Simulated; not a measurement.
# Nb3Au (Pm-3n): a series of runs

Runs on Nb3Au. Level: LDA. Tasks: single point, equation of state.

Program: an electronic-structure code. These are calculated values, not measurements. Logs are shortened: lines on timing, memory, paths and dates and some standing lists are left out, and cuts for length are marked.

**1. The structure**

Symmetry: Pm-3n, No. 223, cubic system. The conventional cell has a = 5.215 Å, b = 5.215 Å, c = 5.215 Å, α = 90.00°, β = 90.00°, γ = 90.00°. Au (site symmetry m-3) has 12 Nb at 2.92 Å as nearest neighbours. Around Nb (site symmetry -4m2) lie 2 Nb at 2.61 Å and 4 Au at 2.92 Å.

**2. Single point, LDA, 16.66 Å³/atom (volume scaled by 0.94)**

input.yaml reads:

```yaml
crystal:
  lattice:
    - [5.108541557, 0.0, 0.0]
    - [0.0, 5.108541557, 0.0]
    - [0.0, 0.0, 5.108541557]
  atoms:
    - { symbol: Au, position: [0.5, 0.5, 0.5] }
    - { symbol: Au, position: [0.0, 0.0, 0.0] }
    - { symbol: Nb, position: [0.0, 0.5, 0.25] }
    - { symbol: Nb, position: [0.0, 0.5, 0.75] }
    - { symbol: Nb, position: [0.5, 0.25, 0.0] }
    - { symbol: Nb, position: [0.75, 0.0, 0.5] }
    - { symbol: Nb, position: [0.5, 0.75, 0.0] }
    - { symbol: Nb, position: [0.25, 0.0, 0.5] }
hamiltonian:
  xc: lda
  pseudopotentials: { kind: paw }
kpoints:
  mp_grid: { grid: [5, 5, 5] }
scf:
  occupations: { method: fermi_dirac, width: 0.05 }
output:
  forces: true
  stress: true
  eigenvalues: true
```

Potentials or basis: built-in PAW.

Run with:

```console
> dft run input.yaml --threads 4 --pin off --max-ram 11264MiB --backend cpu --events-out ev --progress --plain --runs-dir out
```

What it wrote:

```text
Warning: RAYON_NUM_THREADS=4 ignored (pool sized by the plan → 4); use --threads N
Engine: dft, x86_64-unknown-linux-gnu
Pseudopotentials: kind: paw
Pseudopotential: Au, paw, valence charge 19, recommended cutoff 420 eV (normal), Au.paw
Pseudopotential: Nb, paw, valence charge 13, recommended cutoff 420 eV (normal), Nb.paw
Functional definition: SPW92
  exchange = slater_x
  correlation = pw_c
Crystal: 8 atoms, lattice volume = 133.319 Å³
Basis set: ecut = 420 eV, 2553 PW (Γ)
Bands: 70, of which v1, the nominal top of the filled ones, is band 58 counted from 1 (57 counted from 0)
Symmetry: 48 space group operations
Space group: Pm-3n (ITA 223), of the structure as read, at distance tolerance 5.1e-5 Å
k-points: 10 of 125
Non-local potential: Au, projectors of the file, l = 0: 3, l = 1: 2, l = 2: 2, l = 3: 1
Non-local potential: Nb, projectors of the file, l = 0: 3, l = 1: 2, l = 2: 2, l = 3: 1
PAW form: soft (Blöchl's): semilocal exchange-correlation on the pseudo side does not see the compensation charge
PAW frozen core: Au, regenerated for the run's functional, and the local potential with it (the file was generated under x = pbe(κ = 0.804, μ = 0.2195149727645171), c = pbe(β = 0.06672455060314922))
PAW frozen core: Nb, regenerated for the run's functional, and the local potential with it (the file was generated under x = pbe(κ = 0.804, μ = 0.2195149727645171), c = pbe(β = 0.06672455060314922))
PAW one-centre angular grid: Au, 590 points (default); XC on 64 Gauss nodes
PAW one-centre angular grid: Nb, 590 points (default); XC on 64 Gauss nodes
Initial density: superposition of atomic densities (neutral atoms: chi_scale 0, normalization atom), corrected by the library's trained network
Initial wavefunctions: pseudopotential atomic-orbital guess
Functional: x = slater, c = lda
SCF iter   1: F=—  HF=-52386.551461 eV  |F-HF|=—  |Δ(HF+E_count)|=         —  Δρ=8.93e-3  dr2=7.95e-2  ethr=1.77e-3  ⟨swp⟩=5.0  Hψ=2206  notcnv=0  defer=10
preconditioner: auto → Kerker (q_TF=auto, 2.666 Å⁻¹)  [metal: Δε(μ)=0.005 eV  Ē_g=5.513 eV  σ=0.050 eV  W_gap=0.03  n_scr=32 (ndim 8)  ℏωp=23.2 eV  f_vac=0.000  D(μ)=14.35/eV (n_scr^D=178)]
SCF iter   2: F=—  HF=-52386.541298 eV  |F-HF|=—  |Δ(HF+E_count)|=   1.02e-2  Δρ=4.81e-3  dr2=2.33e-2  ethr=6.85e-5  ⟨swp⟩=1.7  Hψ=842  notcnv=0  defer=24
SCF iter   3: F=—  HF=-52386.536179 eV  |F-HF|=—  |Δ(HF+E_count)|=   5.12e-3  Δρ=5.78e-4  dr2=4.64e-4  ethr=2.01e-5  ⟨swp⟩=2.0  Hψ=907  notcnv=0  defer=24
SCF iter   4: F=—  HF=-52386.536102 eV  |F-HF|=—  |Δ(HF+E_count)|=   7.70e-5  Δρ=1.08e-4  dr2=2.21e-5  ethr=4.00e-7  ⟨swp⟩=2.1  Hψ=998  notcnv=0  defer=24
SCF iter   5: F=—  HF=-52386.536090 eV  |F-HF|=—  |Δ(HF+E_count)|=   1.16e-5  Δρ=2.23e-5  dr2=7.60e-7  ethr=1.90e-8  ⟨swp⟩=2.0  Hψ=1180  notcnv=0  defer=24
SCF iter   6: F=-52386.536090 eV  HF=-52386.536090 eV  |F-HF|=4.73e-10  |Δ(HF+E_count)|=   1.40e-7  Δρ=4.11e-6  dr2=1.26e-8  ethr=8.62e-11  ⟨swp⟩=8.8  Hψ=2573  notcnv=0
SCF 1 converged in 6 iterations: F = -52386.536090 eV  dr2 = 1.26e-8
SCF converged after 6 iterations
Free energy (F): -52386.536090 eV
Harris-Foulkes:  -52386.536090 eV  (|F-HF|=4.73e-10)
Internal energy: -52386.421260 eV  (E = F + TS)
E sigma→0 (E₀):  -52386.478675 eV
Entropy (-TS):   -0.114830 eV (-14.354 meV/atom)
Fermi energy:    20.079671 eV
--- Per-component energies (eV) ---
  E_band       = -743.528469
  E_kinetic    = 3595.892447
  E_local      = -7708.867103  (includes V_loc(G=0)·N_el)
  E_nonlocal   = 900.708250
  E_hartree    = 2850.665734
  E_xc         = -1509.812419
  E_vxc        = -1838.671501  (∫ρ·V_xc dr)
  E_paw        = -36633.283215  (= ΣΔE_a)
  E_vpaw       = -1393.925316  (= ΣTr[D̂ρ^β])
  E_aug_tail   = 0.002596  (compensation charges beyond the density's cutoff)
  E_ewald      = -13885.327152
  E_core_change = 3.599601  (= ΣΔE_core)
  E_smearing   = -0.114830  (= −TS)
  E_closure    = 0.000000  (closes the sum)
  Σ components = -52386.536090   (vs F -52386.536090, Δ=0.00e0)
--- Forces (eV/Å), atoms counted from 1 ---
  atom   1  Au     0.00000000    -0.00000000    -0.00000000
  atom   2  Au     0.00000000    -0.00000000     0.00000000
  atom   3  Nb    -0.00000000     0.00000000     0.00000000
  atom   4  Nb    -0.00000000     0.00000000    -0.00000000
  atom   5  Nb    -0.00000000     0.00000000     0.00000000
  atom   6  Nb    -0.00000000     0.00000000     0.00000000
  atom   7  Nb     0.00000000    -0.00000000     0.00000000
  atom   8  Nb    -0.00000000    -0.00000000    -0.00000000
  max |Σ_I F_I| component: 3.25e-17 eV/Å
--- Stress (GPa, compression-positive) ---
        4.396205       0.000000       0.000000
        0.000000       4.396205       0.000000
        0.000000       0.000000       4.396205
  P = ⅓ Tr σ = 4.3962 GPa (43.962 kbar)
--- Band table (eV; the first three rows and the last of 10) ---
  k-point 0: bands = ["-86.8383", "-86.8383", "-38.1137", "-38.1137", "-38.1137", "-38.1127", "-38.1127", "-38.1127", "-34.6090", "-34.4958", "-34.4958", "-34.1816", "-34.1816", "-34.1816", "-11.8037", "-11.8037", "-11.5946", "-10.9409", "-10.9409", "-10.9409", "-10.4564", "-10.4564", "-10.4564", "-10.4125", "-10.4125", "-10.4125", "-10.2955", "-10.2955", "-10.2955", "-9.4557", "-9.4557", "-9.4557", "12.0366", "13.9126", "13.9126", "14.3593", "14.3621", "14.3621", "14.3621", "14.5541", "14.5541", "14.8700", "14.8700", "14.8700", "16.5059", "16.5059", "16.5059", "17.3760", "17.5500", "17.5500", "17.5500", "17.8875", "17.8875", "18.2141", "18.9778", "18.9778", "18.9778", "20.1747", "20.1747", "20.3166", "20.3166", "20.3166", "22.4851", "22.4851", "22.4851", "23.6557", "23.6557", "24.3287", "24.3287", "24.3287"]
  k-point 1: bands = ["-86.8383", "-86.8383", "-38.1140", "-38.1136", "-38.1136", "-38.1132", "-38.1128", "-38.1128", "-34.5918", "-34.5033", "-34.4728", "-34.2155", "-34.1817", "-34.1817", "-11.7952", "-11.7328", "-11.4904", "-10.9367", "-10.9367", "-10.8842", "-10.5028", "-10.5028", "-10.4624", "-10.4412", "-10.3531", "-10.3531", "-10.3111", "-10.3111", "-10.3111", "-9.6968", "-9.4564", "-9.4564", "12.3455", "13.8400", "14.0699", "14.1987", "14.2813", "14.2813", "14.3866", "14.4201", "14.5083", "14.7758", "14.7758", "14.7816", "16.7195", "16.7195", "16.8647", "17.2088", "17.6982", "17.6982", "17.7150", "17.7671", "18.3968", "18.4188", "18.5056", "18.9380", "18.9380", "20.1432", "20.2422", "20.3496", "20.4039", "20.4039", "22.5187", "22.5187", "22.7186", "23.2369", "23.3072", "24.1342", "24.1342", "24.2814"]
  k-point 2: bands = ["-86.8383", "-86.8383", "-38.1144", "-38.1141", "-38.1133", "-38.1133", "-38.1129", "-38.1129", "-34.5566", "-34.5247", "-34.4020", "-34.3019", "-34.1820", "-34.1820", "-11.7719", "-11.7401", "-10.9942", "-10.9309", "-10.9309", "-10.7469", "-10.5915", "-10.5276", "-10.5276", "-10.4013", "-10.3516", "-10.3471", "-10.3471", "-10.2983", "-10.2957", "-10.2957", "-9.4576", "-9.4576", "13.1021", "13.7744", "13.8661", "14.0733", "14.1289", "14.1289", "14.3772", "14.4665", "14.5056", "14.6088", "14.6904", "14.6904", "16.4540", "16.8476", "17.1271", "17.1271", "17.7421", "17.7421", "17.8106", "17.9124", "18.9108", "19.1978", "19.3054", "19.3054", "19.5898", "19.8914", "20.0241", "20.0241", "20.0730", "20.5093", "22.2892", "22.6238", "22.6238", "22.8048", "22.8191", "22.8776", "23.8964", "23.8964"]
  k-point 9: bands = ["-86.8383", "-86.8383", "-38.1148", "-38.1144", "-38.1144", "-38.1136", "-38.1136", "-38.1133", "-34.4283", "-34.4066", "-34.4066", "-34.3087", "-34.3087", "-34.2979", "-11.0630", "-11.0630", "-11.0359", "-10.8356", "-10.8350", "-10.6729", "-10.6729", "-10.5278", "-10.5096", "-10.4468", "-10.4468", "-10.3715", "-10.3715", "-10.3416", "-10.3416", "-10.2489", "-10.2420", "-10.2420", "13.9607", "13.9607", "14.0464", "14.1278", "14.1320", "14.1320", "14.2780", "14.2780", "14.3329", "14.3329", "14.5600", "14.5869", "17.1678", "17.4983", "17.4983", "17.9497", "17.9497", "18.2613", "18.6971", "18.6971", "18.8826", "18.8963", "19.2478", "19.2478", "20.0579", "20.0579", "20.5930", "20.9280", "20.9280", "20.9298", "21.3761", "21.3761", "22.0925", "22.0925", "22.7617", "22.9134", "22.9668", "22.9668"]
```

Wall time 1.5 s (4 threads of AMD EPYC 7R43 (Zen 3), shared host); peak memory 0.57 GiB.

What came out:

```
Free energy            : -52386.5361 eV
Pressure               : 4.4 GPa
Band gap on the k mesh : none (metal or under the smearing width)
```

Caveat: the PAW data sets come from PBE, with cores solved anew for the run's functional, which leaves a small shift of forces and pressure.

**3. Single point, LDA, 17.02 Å³/atom (volume scaled by 0.96)**

input.yaml: that of step 2 with these lines changed.

```diff
@@ -2,5 +2,5 @@
   lattice:
-    - [5.108541557, 0.0, 0.0]
-    - [0.0, 5.108541557, 0.0]
-    - [0.0, 0.0, 5.108541557]
+    - [5.1445183871, 0.0, 0.0]
+    - [0.0, 5.1445183871, 0.0]
+    - [0.0, 0.0, 5.1445183871]
   atoms:
```

Potentials or basis: built-in PAW.

Run with:

```console
> dft run input.yaml --threads 4 --pin off --max-ram 11264MiB --backend cpu --events-out ev --progress --plain --runs-dir out
```

It took 1.5 s on 4 threads of AMD EPYC 7R43 (Zen 3), shared host; peak memory 0.57 GiB.

Results (log left out):

* Free energy: -52386.5722 eV
* Pressure: -0.2 GPa
* Band gap on the k mesh: none (metal or under the smearing width)

Caveat: the PAW data sets come from PBE, with cores solved anew for the run's functional, which leaves a small shift of forces and pressure.

**4. Single point, LDA, 17.37 Å³/atom (volume scaled by 0.98)**

input.yaml: that of step 3 with these lines changed.

```diff
@@ -2,5 +2,5 @@
   lattice:
-    - [5.1445183871, 0.0, 0.0]
-    - [0.0, 5.1445183871, 0.0]
-    - [0.0, 0.0, 5.1445183871]
+    - [5.1799989454, 0.0, 0.0]
+    - [0.0, 5.1799989454, 0.0]
+    - [0.0, 0.0, 5.1799989454]
   atoms:
```

Run with:

```console
> dft run input.yaml --threads 4 --pin off --max-ram 11264MiB --backend cpu --events-out ev --progress --plain --runs-dir out
```

Run time: 1.5 s. Hardware: 4 threads of AMD EPYC 7R43 (Zen 3), shared host; peak memory 0.58 GiB.

The run converged. Its results:

```yaml
Free_energy: -52386.5311 eV
Pressure: -4.4 GPa
Band_gap_on_the_k_mesh: none (metal or under the smearing width)
```

Caveat: the PAW data sets come from PBE, with cores solved anew for the run's functional, which leaves a small shift of forces and pressure.

**5. Single point, LDA, 17.73 Å³/atom**

input.yaml: that of step 4 with these lines changed.

```diff
@@ -2,5 +2,5 @@
   lattice:
-    - [5.1799989454, 0.0, 0.0]
-    - [0.0, 5.1799989454, 0.0]
-    - [0.0, 0.0, 5.1799989454]
+    - [5.215, 0.0, 0.0]
+    - [0.0, 5.215, 0.0]
+    - [0.0, 0.0, 5.215]
   atoms:
@@ -25 +25,5 @@
   eigenvalues: true
+  write_density: true
+  write_potential: true
+  elf: true
+  volumetric_format: npy
```

Run with:

```console
> dft run input.yaml --threads 4 --pin off --max-ram 11264MiB --backend cpu --events-out ev --progress --plain --runs-dir out
```

Wall time 2.1 s (4 threads of AMD EPYC 7R43 (Zen 3), shared host); peak memory 0.59 GiB.

It converged, with:

```yaml
Free_energy: -52386.4208 eV
Pressure: -8.0 GPa
Band_gap_on_the_k_mesh: none (metal or under the smearing width)
```

Caveat: the PAW data sets come from PBE, with cores solved anew for the run's functional, which leaves a small shift of forces and pressure.

**6. Single point, LDA, 18.08 Å³/atom (volume scaled by 1.02)**

input.yaml: that of step 5 with these lines changed.

```diff
@@ -2,5 +2,5 @@
   lattice:
-    - [5.215, 0.0, 0.0]
-    - [0.0, 5.215, 0.0]
-    - [0.0, 0.0, 5.215]
+    - [5.2495374304, 0.0, 0.0]
+    - [0.0, 5.2495374304, 0.0]
+    - [0.0, 0.0, 5.2495374304]
   atoms:
```

Potentials or basis: built-in PAW.

Run with:

```console
> dft run input.yaml --threads 4 --pin off --max-ram 11264MiB --backend cpu --events-out ev --progress --plain --runs-dir out
```

It took 2.2 s on 4 threads of AMD EPYC 7R43 (Zen 3), shared host; peak memory 0.59 GiB.

The run converged. Its results:

| Property | Result |
| --- | --- |
| Free energy | -52386.2487 eV |
| Pressure | -11.3 GPa |
| Band gap on the k mesh | none (metal or under the smearing width) |

Caveat: the PAW data sets come from PBE, with cores solved anew for the run's functional, which leaves a small shift of forces and pressure.

**7. Single point, LDA, 18.44 Å³/atom (volume scaled by 1.04)**

input.yaml: that of step 6 with these lines changed.

```diff
@@ -2,5 +2,5 @@
   lattice:
-    - [5.2495374304, 0.0, 0.0]
-    - [0.0, 5.2495374304, 0.0]
-    - [0.0, 0.0, 5.2495374304]
+    - [5.2836262909, 0.0, 0.0]
+    - [0.0, 5.2836262909, 0.0]
+    - [0.0, 0.0, 5.2836262909]
   atoms:
```

Run with:

```console
> dft run input.yaml --threads 4 --pin off --max-ram 11264MiB --backend cpu --events-out ev --progress --plain --runs-dir out
```

Wall time 2.1 s (4 threads of AMD EPYC 7R43 (Zen 3), shared host); peak memory 0.59 GiB.

It converged, with:

- Free energy: -52386.0214 eV
- Pressure: -14.3 GPa
- Band gap on the k mesh: none (metal or under the smearing width)

Caveat: the PAW data sets come from PBE, with cores solved anew for the run's functional, which leaves a small shift of forces and pressure.

**8. Single point, LDA, 18.79 Å³/atom (volume scaled by 1.06)**

input.yaml: that of step 7 with these lines changed.

```diff
@@ -2,5 +2,5 @@
   lattice:
-    - [5.2836262909, 0.0, 0.0]
-    - [0.0, 5.2836262909, 0.0]
-    - [0.0, 0.0, 5.2836262909]
+    - [5.3172808689, 0.0, 0.0]
+    - [0.0, 5.3172808689, 0.0]
+    - [0.0, 0.0, 5.3172808689]
   atoms:
@@ -25,5 +25 @@
   eigenvalues: true
-  write_density: true
-  write_potential: true
-  elf: true
-  volumetric_format: npy
```

Run with:

```console
> dft run input.yaml --threads 4 --pin off --max-ram 11264MiB --backend cpu --events-out ev --progress --plain --runs-dir out
```

Wall time 1.6 s (4 threads of AMD EPYC 7R43 (Zen 3), shared host); peak memory 0.57 GiB.

Results (log left out):

- Free energy: -52385.7448 eV
- Pressure: -16.9 GPa
- Band gap on the k mesh: none (metal or under the smearing width)

Caveat: the PAW data sets come from PBE, with cores solved anew for the run's functional, which leaves a small shift of forces and pressure.

**9. Equation of state, LDA**

Potentials or basis: built-in PAW.

No new run: the results of the series are fitted here.

Results:

```
Equilibrium volume                      : 17.00 Å³/atom
Bulk modulus                            : 210 GPa
Pressure derivative of the bulk modulus : 4.4
```

Energy against volume, from the lowest point:
| volume (Å³/atom) | energy (meV/atom) |
| --- | --- |
| 16.665 | 4.52 |
| 17.019 | 0.00 |
| 17.374 | 5.15 |
| 17.729 | 18.93 |
| 18.083 | 40.44 |
| 18.438 | 68.86 |
| 18.792 | 103.44 |

Spin-orbit coupling is left out, which matters for the levels of Au. LDA usually gives volumes a few per cent too small.
